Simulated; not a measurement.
The system is CuO.

```
Cu O
1.0
     2.87950    0.00000    0.00000
     0.03907    2.87928    0.00000
     0.01750    0.01724    5.17634
Cu O
2 2
Direct
  0.00000 0.50000 0.00000
  0.50000 0.00000 0.50000
  0.99842 0.00167 0.74989
  0.00158 0.99833 0.25011
```

The cell comes from a database or a generator and needn't be the stable form of this composition.

```yaml
Program: an electronic-structure code
Task: relaxation of cell and atoms
Functional: revPBE
Potentials_or_basis: built-in PAW
Cutoff: "420 eV (not typed: the program's choice for these potentials)"
k_mesh: 9 × 9 × 5
Occupations: fermi-dirac, width 0.05 eV
Spin: no spin polarisation
```

At the start: volume 10.73 Å³/atom.

Task: Where does the relaxation end?

Result: It ends after 9 steps and the volume is 11.49 Å³/atom (+7.1 %); space group P4_2/mmc (No. 131, to 0.05 Å).

The path:
```csv
step,energy change (eV),largest force (eV/Å),volume (Å³)
1,0.0000,0.0111,42.92
2,-0.0596,0.0080,44.34
3,-0.0749,0.0044,45.65
4,-0.0747,0.0031,45.76
5,-0.0747,0.0024,45.77
6,-0.0899,0.0024,45.77
7,-0.0897,0.0005,45.95
8,-0.0896,0.0001,45.97
9,-0.0904,0.0001,45.97
```

Final structure:
```
Cu O
1.0
     2.97905   -0.01681   -0.00435
     0.02362    2.97908   -0.00434
     0.01018    0.01005    5.17995
Cu O
2 2
Direct
  0.00000 0.50000 0.00000
  0.50000 0.00000 0.50000
  0.99984 0.00016 0.75000
  0.00016 0.99984 0.25000
```

Caveat: the plane-wave basis is chosen anew once the cell has moved, so the energies of steps on either side of that aren't comparable; the pressure holds a Pulay correction of +0.6 GPa for the finite cutoff; the run has no spin polarisation; the PAW data sets come from PBE, with cores solved anew for the run's functional, which leaves a small shift of forces and pressure.

Cost: a run of the revPBE cell relaxation behind this (4 atoms in its input) took 64 s on 2 threads of Arm Neoverse V1, with a peak memory of 0.49 GiB. Command: `dft run input.yaml --threads 2 --pin off --max-ram 5632MiB --backend cpu --events-out ev --progress --plain --runs-dir out`. The host was shared, so the time is rough. The program was a development build.
